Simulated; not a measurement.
The system is Cl.

```xyz
4
Lattice="3.1450 -2.2500 0.0000 3.1450 2.2500 0.0000 0.0000 0.0000 8.2100" Properties=species:S:1:pos:R:3 pbc="T T T"
Cl    3.1450    0.5850    3.2840
Cl    3.1450    1.6650    7.3890
Cl    3.1450   -0.5850    4.9260
Cl    3.1450   -1.6650    0.8210
```

```yaml
Program: an electronic-structure code
Task: relaxation of cell and atoms
Functional: PBEsol
Dispersion: D4
Potentials_or_basis: built-in PAW
Cutoff: "420 eV (not typed: the program's choice for these potentials)"
k_mesh: 7 × 7 × 4
Occupations: fermi-dirac, width 0.05 eV
Spin: no spin polarisation
```

At the start: volume 29.05 Å³/atom.

Question: Where does the relaxation end?

Answer: It ends after 10 steps and the volume is 24.36 Å³/atom (-16.1 %); space group Cmce (No. 64, to 0.05 Å).

Step by step:
```
step  energy change (eV)  largest force (eV/Å)  volume (Å³)
   1              0.0000                0.1755       116.19
   2             -0.0915                0.2048       106.35
   3             -0.1211                0.0615       102.20
   4             -0.1390                0.0320        99.80
   5             -0.1529                0.0231        97.03
   6             -0.1542                0.0813        97.20
   7             -0.1588                0.0133        98.51
   8             -0.1592                0.0099        97.55
   9             -0.1593                0.0075        97.44
  10             -0.1591                0.0075        97.44
```

Final structure:
```cif
data_structure
_symmetry_space_group_name_H-M 'P 1'
_symmetry_Int_Tables_number 1
_cell_length_a 3.7459
_cell_length_b 3.7459
_cell_length_c 7.9134
_cell_angle_alpha 90.000
_cell_angle_beta 90.000
_cell_angle_gamma 61.342
_cell_volume 97.44
loop_
_atom_site_label
_atom_site_type_symbol
_atom_site_fract_x
_atom_site_fract_y
_atom_site_fract_z
_atom_site_occupancy
Cl1 Cl 0.36898 0.63102 0.38797 1
Cl2 Cl 0.13102 0.86898 0.88797 1
Cl3 Cl 0.63102 0.36898 0.61203 1
Cl4 Cl 0.86898 0.13102 0.11203 1
```

Caveat: the volume moved by over 15 %; the plane-wave basis is chosen anew once the cell has moved, so the energies of steps on either side of that aren't comparable; the PAW data sets come from PBE, with cores solved anew for the run's functional, which leaves a small shift of forces and pressure.

Cost: the PBEsol+D4 cell relaxation behind this (4 atoms in its input) took 28 s (wall time) on 2 threads of Intel Xeon Platinum 8259CL (Skylake/Cascade Lake), with a peak memory of 0.48 GiB. Launch command: `dft run input.yaml --threads 2 --pin off --max-ram 5632MiB --backend cpu --events-out ev --progress --plain --runs-dir out`. The host was shared, and the program was a development build.
